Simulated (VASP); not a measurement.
# VO2 (P-1) in VASP: single point with PBE

Aim: the single point of VO2 with PBE.

Program: VASP 6.6.1. These are calculated values, not measurements. Logs are shortened: lines on timing, memory, paths and dates and some standing lists are left out, and cuts for length are marked.

## (1) The crystal as given

The typed cell holds 12 atoms: a = 2.933 Å, b = 7.360 Å, c = 7.415 Å, α = 88.48°, β = 80.02°, γ = 81.12°.

The cell comes from a database or a generator and needn't be the stable form of this composition.

## (2) Single point, PBE, collinear spin, ferromagnetic start

Contents of INCAR:

```
  PREC = Accurate
  ENCUT = 520
  EDIFF = 1E-6
  ISMEAR = 0
  SIGMA = 0.011
  LREAL = F
  LASPH = T
  NELM = 120
  ALGO = Normal
  ISIF = 2
  LWAVE = F
  LCHARG = F
  ISPIN = 2
  MAGMOM = 2 2 2 2 0 0 0 0 0 0 0 0
  LORBIT = 11
  LMAXMIX = 4
  GGA = PE
```

Contents of KPOINTS:

```
regular mesh
0
Gamma
  9 4 4
```

Contents of POSCAR:

```
VO2
1.0
    2.9329758316      0.0000000000      0.0000000000
    1.1360450753      7.2714389683      0.0000000000
    1.2852847773     -0.0014234636      7.3028941829
V O
4 8
Direct
    0.3329010000      0.8188680000      0.4814250000
    0.8263880000      0.5185210000      0.8194710000
    0.1736120000      0.4814790000      0.1805290000
    0.6670990000      0.1811320000      0.5185750000
    0.2148120000      0.6341700000      0.9461700000
    0.8240000000      0.9461110000      0.3663330000
    0.7851880000      0.3658300000      0.0538300000
    0.1760000000      0.0538890000      0.6336670000
    0.1300160000      0.2962240000      0.3805010000
    0.5186040000      0.6210170000      0.2937060000
    0.4813960000      0.3789830000      0.7062940000
    0.8699840000      0.7037760000      0.6194990000
```

Potentials or basis: VASP PAW PBE potentials, release 64 (V_sv, O).

Run with:

```bash
$ cat potpaw_PBE.64/V_sv/POTCAR potpaw_PBE.64/O/POTCAR > POTCAR
$ mpirun -np 1 vasp_std > vasp.out
```

OUTCAR:

```text
PREC = Accurate
   ENCUT = 520
   EDIFF = 1E-6
   ISMEAR = 0
   LREAL = F
   LASPH = T
   NELM = 120
   ISIF = 2
   ISPIN = 2
   LORBIT = 11
   GGA = PE

 ion  position               nearest neighbor table
   1  0.333  0.819  0.481-  12 1.85   6 1.90   6 1.95  10 1.99   8 2.04  12 2.09
   2  0.826  0.519  0.819-  11 1.86   5 1.90   5 1.95  12 1.99   7 2.04  11 2.08
   3  0.174  0.481  0.181-  10 1.86   7 1.90   7 1.95   9 1.99   5 2.04  10 2.08
   4  0.667  0.181  0.519-   9 1.85   8 1.90   8 1.95  11 1.99   6 2.04   9 2.09
   5  0.215  0.634  0.946-   2 1.90   2 1.95   3 2.04
   6  0.824  0.946  0.366-   1 1.90   1 1.95   4 2.04
   7  0.785  0.366  0.054-   3 1.90   3 1.95   2 2.04
   8  0.176  0.054  0.634-   4 1.90   4 1.95   1 2.04
   9  0.130  0.296  0.381-   4 1.85   3 1.99   4 2.09
  10  0.519  0.621  0.294-   3 1.86   1 1.99   3 2.08
  11  0.481  0.379  0.706-   2 1.86   4 1.99   2 2.08
  12  0.870  0.704  0.619-   1 1.85   2 1.99   1 2.09

  LATTYP: Found a triclinic cell.
 ALAT       =     7.4901792243
 B/A-ratio  =     1.3761644878
 C/A-ratio  =     0.3915761885
 COS(alpha) =     0.0144784415
 COS(beta)  =     0.2399049078
 COS(gamma) =     0.6884425336

  Lattice vectors:

 A1 = (  -1.7969307563,   7.2714389683,   0.0000000000)
 A2 = (  -0.1492397020,   7.2728624319,  -7.3028941829)
 A3 = (  -2.9329758316,   0.0000000000,   0.0000000000)

Analysis of symmetry for initial positions (statically):
=====================================================================
 Subroutine PRICEL returns:
 Original cell was already a primitive cell.

 Routine SETGRP: Setting up the symmetry group for a
 triclinic supercell.

 Subroutine GETGRP returns: Found  2 space group operations
 (whereof  2 operations were pure point group operations)
 out of a pool of  2 trial point group operations.

The static configuration has the point symmetry S_2 .

Analysis of symmetry for dynamics (positions and initial velocities):
=====================================================================
 Subroutine PRICEL returns:
 Original cell was already a primitive cell.

 Routine SETGRP: Setting up the symmetry group for a
 triclinic supercell.

 Subroutine GETGRP returns: Found  2 space group operations
 (whereof  2 operations were pure point group operations)
 out of a pool of  2 trial point group operations.

The dynamic configuration has the point symmetry S_2 .

Analysis of structural, dynamic, and magnetic symmetry:
=====================================================================
 Subroutine PRICEL returns:
[... 192 lines left out ...]
      3     -62.7917      1.00000
      4     -62.7764      1.00000
      5     -36.7184      1.00000
      6     -36.6945      1.00000
[... 1549 lines left out ...]
     61       5.7109      0.00000
     62       5.7526      0.00000

 [... further k-points ...]

 spin component 2

 k-point     1 :       0.0000    0.0000    0.0000
  band No.  band energies     occupation
      1     -61.6892      1.00000
      2     -61.6731      1.00000
      3     -61.6679      1.00000
      4     -61.6520      1.00000
      5     -35.8202      1.00000
      6     -35.8134      1.00000
[... 1549 lines left out ...]
     61       6.2616      0.00000
     62       6.3163      0.00000

 [... further k-points ...]

 [bands above 62 left out]

------------------------ aborting loop because EDIFF is reached ----------------------------------------

  FORCE on cell =-STRESS in cart. coord.  units (eV):
  Direction    XX          YY          ZZ          XY          YZ          ZX
  --------------------------------------------------------------------------------------
  -------------------------------------------------------------------------------------
  Total       -7.6616679     -5.2706558     -5.4522430      3.0767185      0.0734563      0.7692044
  in kB      -78.8152125    -54.2189844    -56.0869635     31.6500564      0.7556411      7.9127693
  external PRESSURE =     -63.0403868 kB  Pullay stress =       0.0000000 kB

 VOLUME and BASIS-vectors are now :
 -----------------------------------------------------------------------------
  energy-cutoff  :      520.00
  volume of cell :      155.75
      direct lattice vectors                 reciprocal lattice vectors
     2.932975832  0.000000000  0.000000000     0.340950644 -0.053268040 -0.060016548
     1.136045075  7.271438968  0.000000000     0.000000000  0.137524361  0.000026806
     1.285284777 -0.001423464  7.302894183     0.000000000  0.000000000  0.136932013

 POSITION                                       TOTAL-FORCE (eV/Angst)
 -----------------------------------------------------------------------------------
      2.52543      5.95366      3.51580        -0.118421     -0.102722     -0.470424
      4.06609      3.76923      5.98451        -0.223794      0.504558     -0.185659
      1.28821      3.50079      1.31838         0.223794     -0.504558      0.185659
      2.82888      1.31635      3.78710         0.118421      0.102722      0.470424
      2.56658      4.60998      6.90978         0.413842     -0.489708      0.078117
      3.96244      6.87907      2.67529         0.387369      0.085238      0.478477
      2.78772      2.66003      0.39311        -0.413842      0.489708     -0.078117
      1.39187      0.39095      4.62760        -0.387369     -0.085238     -0.478477
      1.20691      2.15343      2.77876         0.201487      0.342545     -0.386916
      2.60405      4.51527      2.14490         0.150380      0.331577      0.293690
      2.75025      2.75475      5.15799        -0.150380     -0.331577     -0.293690
      4.14740      5.11658      4.52414        -0.201487     -0.342545      0.386916
 -----------------------------------------------------------------------------------
    total drift:                               -0.000000      0.000000     -0.000000

  FREE ENERGIE OF THE ION-ELECTRON SYSTEM (eV)
  ---------------------------------------------------
  free  energy   TOTEN  =      -102.9425902225 eV

  energy  without entropy=     -102.9422767270  energy(sigma->0) =     -102.94243347

 total charge

# of ion       s       p       d       tot
------------------------------------------
    1        2.264   6.301   2.885  11.449
    2        2.264   6.301   2.882  11.447
    3        2.264   6.301   2.882  11.447
    4        2.264   6.301   2.885  11.449
    5        1.579   3.426   0.000   5.006
    6        1.579   3.427   0.000   5.006
    7        1.579   3.426   0.000   5.006
    8        1.579   3.427   0.000   5.006
    9        1.571   3.442   0.000   5.013
   10        1.571   3.443   0.000   5.013
   11        1.571   3.443   0.000   5.013
   12        1.571   3.442   0.000   5.013
--------------------------------------------------
tot         21.656  52.679  11.533  85.868

 magnetization (x)

# of ion       s       p       d       tot
------------------------------------------
    1        0.012   0.009   1.047   1.068
    2        0.012   0.010   1.042   1.063
    3        0.012   0.010   1.042   1.063
    4        0.012   0.009   1.047   1.068
    5       -0.001  -0.035   0.000  -0.036
    6       -0.001  -0.034   0.000  -0.035
    7       -0.001  -0.035   0.000  -0.036
    8       -0.001  -0.034   0.000  -0.035
    9       -0.002  -0.082   0.000  -0.084
   10       -0.002  -0.081   0.000  -0.083
   11       -0.002  -0.081   0.000  -0.083
   12       -0.002  -0.082   0.000  -0.084
--------------------------------------------------
tot          0.035  -0.426   4.178   3.788
```

OSZICAR:

```text
N       E                     dE             d eps       ncg     rms          rms(c)
DAV:   1     0.140423475522E+04    0.14042E+04   -0.58335E+04 20072   0.164E+03
DAV:   2     0.341941533203E+02   -0.13700E+04   -0.12994E+04 20232   0.510E+02
[... 15 lines left out ...]
DAV:  18    -0.102942612478E+03    0.29856E-04   -0.39895E-05 23384   0.333E-02    0.131E-02
DAV:  19    -0.102942599585E+03    0.12892E-04   -0.12979E-05 22344   0.191E-02    0.866E-03
DAV:  20    -0.102942594967E+03    0.46189E-05   -0.31272E-06 15672   0.981E-03    0.561E-03
DAV:  21    -0.102942591806E+03    0.31606E-05   -0.15380E-06 13800   0.770E-03    0.351E-03
DAV:  22    -0.102942590450E+03    0.13557E-05   -0.96012E-07 13056   0.503E-03    0.224E-03
DAV:  23    -0.102942590223E+03    0.22773E-06   -0.31728E-07 10336   0.286E-03
   1 F= -.10294259E+03 E0= -.10294243E+03  d E =-.313496E-03  mag=     4.0000
```

stdout:

```text
POSCAR found type information on POSCAR V O
 POSCAR found :  2 types and      12 ions
 scaLAPACK will be used
 LDA part: xc-table for (Slater+PW92), standard interpolation
 POSCAR, INCAR and KPOINTS ok, starting setup
 FFT: planning ... GRIDC
 FFT: planning ... GRID_SOFT
 FFT: planning ... GRID
 WAVECAR not read
 entering main loop
```

It took 33 min on 1 thread of Intel Xeon Platinum 8375C at 2.90GHz (Ice Lake), shared host; peak memory 0.97 GiB.

Results:

- Free energy: -102.9426 eV
- Pressure: -6.3 GPa
- Largest force: 0.646 eV/Å
- Band gap on the k mesh: none (metal or under the smearing width)
- Net moment: 4.00 μB per cell
- Site moments: V +1.07, +1.06; O -0.04, -0.08 μB
- Valence electrons inside the program's atomic spheres: V 11.45; O 5.01

Forces in eV/Å, atoms in the order of the input:
```
V   -0.118 -0.103 -0.470
V   -0.224  0.505 -0.186
V    0.224 -0.505  0.186
V    0.118  0.103  0.470
O    0.414 -0.490  0.078
O    0.387  0.085  0.478
O   -0.414  0.490 -0.078
O   -0.387 -0.085 -0.478
O    0.201  0.343 -0.387
O    0.150  0.332  0.294
O   -0.150 -0.332 -0.294
O   -0.201 -0.343  0.387
```

Caveat: semilocal functionals often make such compounds metallic where correlation or magnetic order opens a gap, which also shifts bond lengths.
